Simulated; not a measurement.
# Ga2Se3: a trial structure relaxed, part 3 of 4

Aim: relax Ga2Se3 from this start, structure reported for this formula (Cc, No. 9), and see where it ends.

DFT PBE, scalar-relativistic, plane waves, PAW. The steps go on from the part before.

## Step 4: Full relaxation

File input.yaml:

```yaml
crystal:
  lattice:
    - [3.4018508488, -5.9959929141, 0.0]
    - [3.4018508488, 5.9959929141, 0.0]
    - [-2.1581371111, 0.0, 6.4103295023]
  atoms:
    - { symbol: Ga, position: [0.2803046781, 0.7827640323, 0.0048248225] }
    - { symbol: Ga, position: [0.7827640323, 0.2803046781, 0.5048248225] }
    - { symbol: Ga, position: [0.584083984, 0.4145368608, 0.0003868848] }
    - { symbol: Ga, position: [0.4145368608, 0.584083984, 0.5003868848] }
    - { symbol: Se, position: [0.901130302, 0.3866662741, 0.8926019038] }
    - { symbol: Se, position: [0.3866662741, 0.901130302, 0.3926019038] }
    - { symbol: Se, position: [0.5846358756, 0.7408741038, 0.886819216] }
    - { symbol: Se, position: [0.7408741038, 0.5846358756, 0.386819216] }
    - { symbol: Se, position: [0.2184592916, 0.0469445976, 0.8629671728] }
    - { symbol: Se, position: [0.0469445976, 0.2184592916, 0.3629671728] }
basis:
  ecutwfc: 420
kpoints:
  mp_grid: { grid: [6, 6, 4] }
hamiltonian:
  xc: pbe
scf:
  occupations: { method: gaussian, width: 0.02 }
output:
  forces: true
  stress: true
  eigenvalues: true
relax:
  adjacent_minimum: "off"
  f_tol: 0.01
  max_steps: 80
  cell: { stress_tol: 0.05 }
```

The run is started by

```sh
> dft run input.yaml --threads 4 --pin off --max-ram 10240MiB --backend cpu --events-out ev --progress --plain --runs-dir out
```

Output:

```text
Warning: RAYON_NUM_THREADS=4 ignored (pool sized by the plan → 4); use --threads N
Engine: dft, x86_64-unknown-linux-gnu
Pseudopotentials: kind: paw
Pseudopotential: Ga, paw, valence charge 13, recommended cutoff 420 eV (normal), Ga.paw
Pseudopotential: Se, paw, valence charge 16, recommended cutoff 420 eV (normal), Se.paw
Functional definition: PBE
  parameter kappa = 0.804
  parameter beta = 0.06672455060314922
  exchange = pbe_x(kappa = kappa, mu = beta*pi^2/3)
  correlation = pbe_c(beta = beta)
Crystal: 10 atoms, lattice volume = 261.509 Å³
Basis set: ecut = 420 eV, 5109 PW (Γ), exchange–correlation on 96×96×96 points (8 copies of the dense FFT grid, shifted against one another)
Bands: 89, of which v1, the nominal top of the filled ones, is band 74 counted from 1 (73 counted from 0)
Symmetry: 2 space group operations
Space group: Cc (ITA 9), of the structure as read, at distance tolerance 6.4e-5 Å
k-points: 47 of 144 (time reversal used)
Non-local potential: Ga, projectors of the file, l = 0: 2, l = 1: 2, l = 2: 3, l = 3: 1
Non-local potential: Se, projectors of the file, l = 0: 2, l = 1: 2, l = 2: 3, l = 3: 1
PAW form: soft (Blöchl's): semilocal exchange-correlation on the pseudo side does not see the compensation charge
PAW one-centre angular grid: Ga, 590 points (default); XC on 64 Gauss nodes
PAW one-centre angular grid: Se, 590 points (default); XC on 64 Gauss nodes
Initial density: superposition of atomic densities (neutral atoms: chi_scale 0, normalization atom), corrected by the library's trained network
Initial wavefunctions: pseudopotential atomic-orbital guess
Functional: x = pbe(κ = 0.804, μ = 0.2195149727645171), c = pbe(β = 0.06672455060314922)
SCF iter   1: F=—  HF=-47952.438592 eV  |F-HF|=—  |Δ(HF+E_count)|=         —  Δρ=7.95e-4  dr2=1.58e-3  ethr=1.77e-3  ⟨swp⟩=6.0  Hψ=15035  notcnv=0  defer=3
preconditioner: auto → Resta (q_TF=auto, 2.481 Å⁻¹)  ε∞=3.3  [insulator: Δε(μ)=1.036 eV  Ē_g=14.087 eV  σ=0.020 eV  W_gap=1.00  n_scr=68 (ndim 8)  ℏωp=21.5 eV  f_vac=0.108  D(μ)=0.00/eV (n_scr^D=0)  ε∞_Penn≈3.3]
SCF iter   2: F=—  HF=-47952.435844 eV  |F-HF|=—  |Δ(HF+E_count)|=   2.75e-3  Δρ=5.10e-4  dr2=4.79e-4  ethr=1.07e-6  ⟨swp⟩=2.0  Hψ=6948  notcnv=0  defer=293
SCF iter   3: F=—  HF=-47952.436215 eV  |F-HF|=—  |Δ(HF+E_count)|=   3.71e-4  Δρ=1.84e-4  dr2=7.84e-5  ethr=3.24e-7  ⟨swp⟩=2.0  Hψ=5774  notcnv=0  defer=293
SCF iter   4: F=—  HF=-47952.436315 eV  |F-HF|=—  |Δ(HF+E_count)|=   1.00e-4  Δρ=6.45e-5  dr2=1.31e-5  ethr=5.30e-8  ⟨swp⟩=2.0  Hψ=5774  notcnv=0  defer=293
SCF iter   5: F=—  HF=-47952.436323 eV  |F-HF|=—  |Δ(HF+E_count)|=   8.03e-6  Δρ=2.48e-5  dr2=2.18e-6  ethr=8.82e-9  ⟨swp⟩=2.0  Hψ=6996  notcnv=0  defer=293
SCF iter   6: F=—  HF=-47952.436326 eV  |F-HF|=—  |Δ(HF+E_count)|=   2.67e-6  Δρ=8.27e-6  dr2=2.84e-7  ethr=1.47e-9  ⟨swp⟩=2.0  Hψ=6996  notcnv=0  defer=293
SCF iter   7: F=-47952.436326 eV  HF=-47952.436326 eV  |F-HF|=4.76e-8  |Δ(HF+E_count)|=   6.77e-8  Δρ=3.42e-6  dr2=3.39e-8  ethr=6.76e-11  ⟨swp⟩=9.2  Hψ=19765  notcnv=0
SCF 1 converged in 7 iterations: F = -47952.436326 eV  dr2 = 3.39e-8
relax step   1: F+E_penalty+E_count = -47952.43632592 eV  Δ(F+E_penalty+E_count) = +0.000e0 eV  max|allowed force component| = 2.089e-2 eV/Å  Δτ_max = 0.0000 Å  P = -0.006 GPa  Ω = 261.509 Å³  (7 SCF iters, dr2 threshold 1.00e-7 eV, accepted)
Crystal: 10 atoms, lattice volume = 261.533 Å³
Initial density: handed on by an earlier stage of this run
Initial wavefunctions: those handed on with the density
iter 1 solved again at ethr=3.44e-7 eV; its pass at ethr=3.10e-3 eV (dr2=5.09e-4 eV) is discarded
SCF iter   1: F=—  HF=-47952.436746 eV  |F-HF|=—  |Δ(HF+E_count)|=         —  Δρ=7.13e-4  dr2=5.25e-4  ethr=3.44e-7  ⟨swp⟩=2.9  Hψ=15655  notcnv=0
preconditioner: auto → Resta (q_TF=auto, 2.481 Å⁻¹)  ε∞=3.3  [insulator: Δε(μ)=1.040 eV  Ē_g=14.089 eV  σ=0.020 eV  W_gap=1.00  n_scr=68 (ndim 8)  ℏωp=21.5 eV  f_vac=0.105  D(μ)=0.00/eV (n_scr^D=0)  ε∞_Penn≈3.3]
SCF iter   2: F=—  HF=-47952.436615 eV  |F-HF|=—  |Δ(HF+E_count)|=   1.31e-4  Δρ=3.31e-4  dr2=9.44e-5  ethr=3.44e-7  ⟨swp⟩=2.0  Hψ=5038  notcnv=0
SCF iter   3: F=—  HF=-47952.436600 eV  |F-HF|=—  |Δ(HF+E_count)|=   1.44e-5  Δρ=4.22e-5  dr2=3.08e-6  ethr=6.38e-8  ⟨swp⟩=2.0  Hψ=5748  notcnv=0
SCF iter   4: F=—  HF=-47952.436656 eV  |F-HF|=—  |Δ(HF+E_count)|=   5.53e-5  Δρ=1.32e-5  dr2=6.37e-7  ethr=2.08e-9  ⟨swp⟩=2.0  Hψ=6721  notcnv=0
SCF iter   5: F=—  HF=-47952.436656 eV  |F-HF|=—  |Δ(HF+E_count)|=   2.71e-7  Δρ=5.00e-6  dr2=5.99e-8  ethr=4.31e-10  ⟨swp⟩=2.0  Hψ=6721  notcnv=0
SCF iter   6: F=-47952.436656 eV  HF=-47952.436656 eV  |F-HF|=4.85e-9  |Δ(HF+E_count)|=   5.20e-9  Δρ=1.72e-6  dr2=1.03e-8  ethr=1.84e-11  ⟨swp⟩=4.0  Hψ=13928  notcnv=0
SCF 2 converged in 6 iterations: F = -47952.436656 eV  dr2 = 1.03e-8
relax step   2: F+E_penalty+E_count = -47952.43665552 eV  Δ(F+E_penalty+E_count) = -3.296e-4 eV  max|allowed force component| = 9.960e-3 eV/Å  Δτ_max = 0.0060 Å  P = -0.001 GPa  Ω = 261.533 Å³  energy of the carried Pulay correction = -3.645e-6 eV  (6 SCF iters, dr2 threshold 2.73e-8 eV, accepted)
Initial wavefunctions: pseudopotential atomic-orbital guess (no wavefunctions were taken with the density)
iter 1 solved again at ethr=1.81e-7 eV; its pass at ethr=3.10e-3 eV (dr2=2.68e-4 eV) is discarded
SCF iter   1: F=—  HF=-47952.435661 eV  |F-HF|=—  |Δ(HF+E_count)|=         —  Δρ=1.10e-4  dr2=6.71e-7  ethr=1.81e-7  ⟨swp⟩=3.0  Hψ=24342  notcnv=0
preconditioner: auto → Resta (q_TF=auto, 2.481 Å⁻¹)  ε∞=3.3  [insulator: Δε(μ)=1.041 eV  Ē_g=14.089 eV  σ=0.020 eV  W_gap=1.00  n_scr=68 (ndim 8)  ℏωp=21.5 eV  f_vac=0.105  D(μ)=0.00/eV (n_scr^D=0)  ε∞_Penn≈3.3]
SCF iter   2: F=—  HF=-47952.436420 eV  |F-HF|=—  |Δ(HF+E_count)|=   7.59e-4  Δρ=5.57e-5  dr2=1.71e-7  ethr=4.53e-10  ⟨swp⟩=2.0  Hψ=7648  notcnv=0
SCF iter   3: F=—  HF=-47952.436661 eV  |F-HF|=—  |Δ(HF+E_count)|=   2.42e-4  Δρ=1.40e-6  dr2=2.74e-9  ethr=1.16e-10  ⟨swp⟩=2.0  Hψ=5311  notcnv=0
SCF iter   4: F=—  HF=-47952.436662 eV  |F-HF|=—  |Δ(HF+E_count)|=   7.78e-8  Δρ=3.36e-7  dr2=4.33e-10  ethr=1.85e-12  ⟨swp⟩=2.0  Hψ=7473  notcnv=0
SCF iter   5: F=—  HF=-47952.436662 eV  |F-HF|=—  |Δ(HF+E_count)|=  8.00e-10  Δρ=1.68e-7  dr2=1.12e-10  ethr=1.00e-12  ⟨swp⟩=4.0  Hψ=14868  notcnv=0
SCF iter   6: F=-47952.436662 eV  HF=-47952.436662 eV  |F-HF|=2.91e-11  |Δ(HF+E_count)|=  2.04e-10  Δρ=8.52e-8  dr2=2.10e-11  ethr=1.00e-12  ⟨swp⟩=4.0  Hψ=14739  notcnv=0
SCF 3 converged in 6 iterations: F = -47952.436662 eV  dr2 = 2.10e-11
relax step   3: F+E_penalty+E_count = -47952.43666155 eV  Δ(F+E_penalty+E_count) = -6.033e-6 eV  max|allowed force component| = 9.951e-3 eV/Å  Δτ_max = 0.0000 Å  P = -0.001 GPa  Ω = 261.533 Å³  stress off target by 3.01e-2 GPa  SCF on the basis re-selected at this cell (its energy is not comparable with the rows above)  (6 SCF iters)
basis re-selected at this cell: Δ(F+E_penalty+E_count) = -6.033e-6 eV, ΔP = -0.000 GPa vs the last step (what re-selecting the basis moved, of the pressure what is left beyond the Pulay correction that the steps carried, after the strain that the cell walked since its last selection, with what the two solves' SCF thresholds leave and, on support functions, any second-order correction that the steps lacked; it is no measure of the basis error at this ecutwfc). This SCF's stress stands 3.01e-2 GPa from its target on what of the cell is left free (relax.cell.stress_tol is 5.00e-2 GPa) and its largest allowed force component is 9.95e-3 eV/Å (relax.f_tol is 1.00e-2 eV/Å): within both
SCF converged after 6 iterations
Free energy (F): -47952.436662 eV
Harris-Foulkes:  -47952.436662 eV  (|F-HF|=2.91e-11)
Internal energy: -47952.436662 eV  (E = F + TS)
E sigma→0 (E₀):  -47952.436662 eV
Fermi energy:    6.739588 eV
--- Per-component energies (eV) ---
  E_band       = -2755.765894
  E_kinetic    = 1167.435305
  E_local      = -24339.314358  (includes V_loc(G=0)·N_el)
  E_nonlocal   = -1869.976463
  E_hartree    = 11721.867435
  E_xc         = -897.177473
  E_vxc        = -815.089901  (∫ρ·V_xc dr)
  E_paw        = -19429.618777  (= ΣΔE_a)
  E_vpaw       = -342.551505  (= ΣTr[D̂ρ^β])
  E_aug_tail   = -0.003983  (compensation charges beyond the density's cutoff)
  E_ewald      = -14305.648349
  E_smearing   = -0.000000  (= −TS)
  E_closure    = 0.000000  (closes the sum)
  Σ components = -47952.436662   (vs F -47952.436662, Δ=0.00e0)
--- Forces (eV/Å), atoms counted from 1 ---
  atom   1  Ga     0.00317870    -0.00667549     0.00697410
  atom   2  Ga     0.00317870     0.00667549     0.00697410
  atom   3  Ga    -0.00995053    -0.00576600     0.00885708
  atom   4  Ga    -0.00995053     0.00576600     0.00885708
  atom   5  Se    -0.00368704    -0.00355418    -0.00305437
  atom   6  Se    -0.00368704     0.00355418    -0.00305437
  atom   7  Se     0.00322577     0.00817415    -0.00718231
  atom   8  Se     0.00322577    -0.00817415    -0.00718231
  atom   9  Se     0.00723301     0.00264166    -0.00559459
  atom  10  Se     0.00723301    -0.00264166    -0.00559459
  max |Σ_I F_I| component: 1.56e-7 eV/Å
--- Stress (GPa, compression-positive) ---
        0.007045       0.000000      -0.009374
        0.000000       0.017894       0.000000
       -0.009374       0.000000      -0.027730
  P = ⅓ Tr σ = -0.0009 GPa (-0.009 kbar)
--- Band table (eV; the first three rows and the last of 47) ---
  k-point 0: bands = ["-41.2211", "-41.2211", "-41.2208", "-41.2206", "-41.1936", "-41.1935", "-41.1926", "-41.1924", "-41.1508", "-41.1508", "-41.1472", "-41.1471", "-41.1251", "-41.1249", "-41.1174", "-41.1174", "-41.1144", "-41.1144", "-41.0909", "-41.0908", "-40.5086", "-40.5086", "-40.5059", "-40.5059", "-40.3807", "-40.3807", "-40.3414", "-40.3414", "-40.3146", "-40.3145", "-8.7482", "-8.7271", "-8.7229", "-8.7017", "-8.6650", "-8.5765", "-8.5724", "-8.5670", "-8.5635", "-8.5553", "-8.5418", "-8.5400", "-8.5203", "-8.5153", "-8.5081", "-8.5060", "-8.4996", "-8.4977", "-8.4935", "-8.4884", "-7.4980", "-6.2269", "-6.1348", "-6.0779", "-5.5895", "-5.4777", "-0.4045", "-0.3119", "-0.2378", "1.7504", "2.3044", "2.4211", "2.4896", "3.0041", "3.2413", "3.6936", "3.7497", "4.1484", "4.6884", "5.1597", "5.3291", "5.6931", "6.0117", "6.2194", "7.2598", "7.9282", "8.7106", "9.2389", "10.5731", "10.7424", "10.7776", "10.9940", "11.1438", "11.4128", "11.5477", "11.7064", "12.1892", "12.6410", "12.8619"]
  k-point 1: bands = ["-41.2211", "-41.2211", "-41.2208", "-41.2206", "-41.1936", "-41.1935", "-41.1925", "-41.1924", "-41.1508", "-41.1508", "-41.1472", "-41.1472", "-41.1250", "-41.1249", "-41.1174", "-41.1174", "-41.1144", "-41.1144", "-41.0909", "-41.0908", "-40.5086", "-40.5086", "-40.5059", "-40.5059", "-40.3807", "-40.3807", "-40.3414", "-40.3414", "-40.3146", "-40.3145", "-8.7391", "-8.7260", "-8.7247", "-8.7045", "-8.6603", "-8.5986", "-8.5702", "-8.5677", "-8.5641", "-8.5569", "-8.5407", "-8.5401", "-8.5201", "-8.5166", "-8.5065", "-8.5055", "-8.5007", "-8.4989", "-8.4932", "-8.4893", "-7.3407", "-6.4626", "-6.1251", "-6.0851", "-5.5655", "-5.4917", "-0.3984", "-0.3494", "0.1934", "1.6903", "2.1697", "2.5301", "2.6883", "2.7633", "3.3057", "3.5301", "3.7367", "4.2114", "4.7178", "4.9746", "5.2590", "5.4026", "5.8213", "5.9532", "8.0241", "8.0650", "8.8951", "9.0918", "10.2894", "10.6579", "10.7639", "11.1764", "11.3829", "11.5190", "11.6948", "11.8902", "12.0069", "12.6281", "12.9335"]
  k-point 2: bands = ["-41.2211", "-41.2211", "-41.2207", "-41.2207", "-41.1935", "-41.1935", "-41.1925", "-41.1925", "-41.1508", "-41.1508", "-41.1472", "-41.1472", "-41.1250", "-41.1250", "-41.1174", "-41.1174", "-41.1144", "-41.1144", "-41.0908", "-41.0908", "-40.5086", "-40.5086", "-40.5059", "-40.5059", "-40.3807", "-40.3807", "-40.3414", "-40.3414", "-40.3146", "-40.3146", "-8.7287", "-8.7287", "-8.7150", "-8.7150", "-8.6396", "-8.6396", "-8.5669", "-8.5669", "-8.5616", "-8.5616", "-8.5399", "-8.5399", "-8.5188", "-8.5188", "-8.5049", "-8.5049", "-8.5011", "-8.5011", "-8.4916", "-8.4916", "-6.9370", "-6.9370", "-6.1037", "-6.1037", "-5.5259", "-5.5259", "-0.3895", "-0.3895", "1.1090", "1.1090", "2.3267", "2.3267", "2.7525", "2.7525", "3.4689", "3.4689", "3.7402", "3.7402", "4.7876", "4.7876", "5.2844", "5.2844", "5.8267", "5.8267", "8.2700", "8.2700", "8.9344", "8.9344", "10.5696", "10.5696", "11.1250", "11.1250", "11.5615", "11.5615", "11.8440", "11.8440", "12.2275", "12.2275", "13.0499"]
  k-point 46: bands = ["-41.2211", "-41.2211", "-41.2207", "-41.2207", "-41.1935", "-41.1935", "-41.1925", "-41.1925", "-41.1508", "-41.1508", "-41.1472", "-41.1472", "-41.1250", "-41.1250", "-41.1174", "-41.1174", "-41.1144", "-41.1144", "-41.0908", "-41.0908", "-40.5086", "-40.5086", "-40.5059", "-40.5059", "-40.3807", "-40.3807", "-40.3414", "-40.3414", "-40.3146", "-40.3146", "-8.7266", "-8.7266", "-8.7124", "-8.7124", "-8.6543", "-8.6543", "-8.5637", "-8.5637", "-8.5534", "-8.5534", "-8.5439", "-8.5439", "-8.5203", "-8.5203", "-8.5091", "-8.5091", "-8.4972", "-8.4972", "-8.4906", "-8.4906", "-6.5738", "-6.5738", "-6.4579", "-6.4579", "-5.6485", "-5.6485", "0.0623", "0.0623", "0.6141", "0.6141", "2.6412", "2.6412", "3.3760", "3.3760", "3.6073", "3.6073", "3.9815", "3.9815", "4.3499", "4.3499", "4.5970", "4.5970", "5.5250", "5.5250", "8.8127", "8.8127", "8.9158", "8.9158", "9.9154", "9.9154", "10.3974", "10.3974", "11.2456", "11.2456", "12.0636", "12.0636", "12.5411", "12.5411", "13.1127"]
--- Relaxed structure (2 steps of the walk, 2 accepted, 1 SCFs on fresh bases) ---
  F+E_penalty+E_count = -47952.43666155 eV   max|allowed force component| = 9.951e-3 eV/Å   (the final SCF, on the basis selected at the relaxed cell)
  cell:  # Å, volume = 261.5329 Å³
    - [3.4018657094310054, -5.992202443763848, 0.00030296792065183766]
    - [3.4018657094310054, 5.992202443763848, 0.0003029679206518357]
    - [-2.1575756364776155, -9.811898007756294e-19, 6.4147483883211525]
  atoms:
    - { symbol: Ga, position: [0.2806886851677322, 0.7824010908843398, 0.004965570617177057] }
    - { symbol: Ga, position: [0.7824010908843398, 0.28068868516773227, 0.5049655706171771] }
    - { symbol: Ga, position: [0.5844180215222258, 0.41405474461117925, 0.0008741584277899985] }
    - { symbol: Ga, position: [0.41405474461117925, 0.5844180215222259, 0.5008741584277899] }
    - { symbol: Se, position: [0.9013616633962924, 0.3863440232829213, 0.8921753252537441] }
    - { symbol: Se, position: [0.3863440232829213, 0.9013616633962925, 0.39217532525374416] }
    - { symbol: Se, position: [0.584986408018664, 0.7405020483157541, 0.8867149412073072] }
    - { symbol: Se, position: [0.7405020483157541, 0.584986408018664, 0.38671494120730715] }
    - { symbol: Se, position: [0.21890783627892274, 0.046735478421968124, 0.8628700043939812] }
    - { symbol: Se, position: [0.04673547842196815, 0.21890783627892274, 0.3628700043939814] }
```

It took 1.8 min on 4 threads of Intel Xeon Platinum 8259CL at 2.50GHz (Skylake/Cascade Lake), shared host; peak memory 1.3 GiB.

Step by step:

| step | energy from step 1 (eV/cell) | largest force component (eV/Å) | pressure (GPa) | volume (Å³) |
| --- | --- | --- | --- | --- |
| 1 | 0.0000 | 0.0209 | -0.01 | 261.51 |
| 2 | -0.0003 | 0.0100 | 0.00 | 261.53 |
| 3 | -0.0003 | 0.0100 | 0.00 | 261.53 |

Step 1 is the start. Step 3 repeats the geometry before it on a plane-wave basis chosen anew for that cell, so its energy need not be comparable with the rows above.

Lengths and angles in the start's conventional setting:

|  | before | after | change |
| --- | --- | --- | --- |
| a (Å) | 6.804 | 6.804 | 0.0 % |
| b (Å) | 11.992 | 11.984 | -0.1 % |
| c (Å) | 6.764 | 6.768 | +0.1 % |
| β (°) | 108.61 | 108.59 | 0.0 % |
| volume (Å³/atom) | 26.15 | 26.15 | 0.0 % |
| shortest distance (Å) | 2.368 | 2.367 | 0.0 % |
| space group (0.01 Å) | Cc | Cc | same |

The run keeps the 2 symmetry operations of the start, so it could not have lowered the symmetry.

[end of part 3 of 4]
